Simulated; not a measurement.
# Straining CaZn₂Sb₂

The calculation used an electronic-structure code, DFT PBEsol, scalar-relativistic, plane waves, PAW. Run with 420 eV cutoff, 12×12×6 k-mesh, Gaussian smearing of 0.10 eV, no spin polarisation.

Reference structure (relaxed):

```xyz
5
Lattice="4.4110 0.0000 0.0000 -2.2055 3.8200 0.0000 0.0000 0.0000 7.3430" Properties=species:S:1:pos:R:3 pbc="T T T"
Ca    0.0000    0.0000    0.0000
Zn    0.0000    2.5467    4.6437
Zn    2.2055    1.2733    2.6993
Sb    0.0000    2.5467    1.8839
Sb    2.2055    1.2733    5.4591
```

Deformation: shear that moves c along a by the strain times its height over the a-b plane, the cell held and the atoms relaxed, all within the symmetry that the strain leaves. Energies are extrapolated to zero smearing.

(1) Give the structure at +1.0 %.

Answers

(1)
```xyz
5
Lattice="4.4110 0.0000 0.0000 -2.2055 3.8200 0.0000 0.0734 0.0000 7.3430" Properties=species:S:1:pos:R:3 pbc="T T T"
Ca    0.0000    0.0000    0.0000
Zn    0.0784    2.5465    4.6428
Zn    2.2005    1.2735    2.7002
Sb   -0.0058    2.5468    1.8852
Sb    2.2848    1.2732    5.4578
```
Space group P-1 (2), 0.0 meV/atom over the relaxed crystal.

Wall time of the runs with 5 atoms in the input, where recorded: PBEsol single point, 30 s; PBEsol relaxation (3 runs), 8.2 to 8.4 min each. They ran on one thread of Arm Neoverse V1. The times give a sense of scale, and aren't a controlled comparison. The hosts were shared with other jobs. The program was a development build.
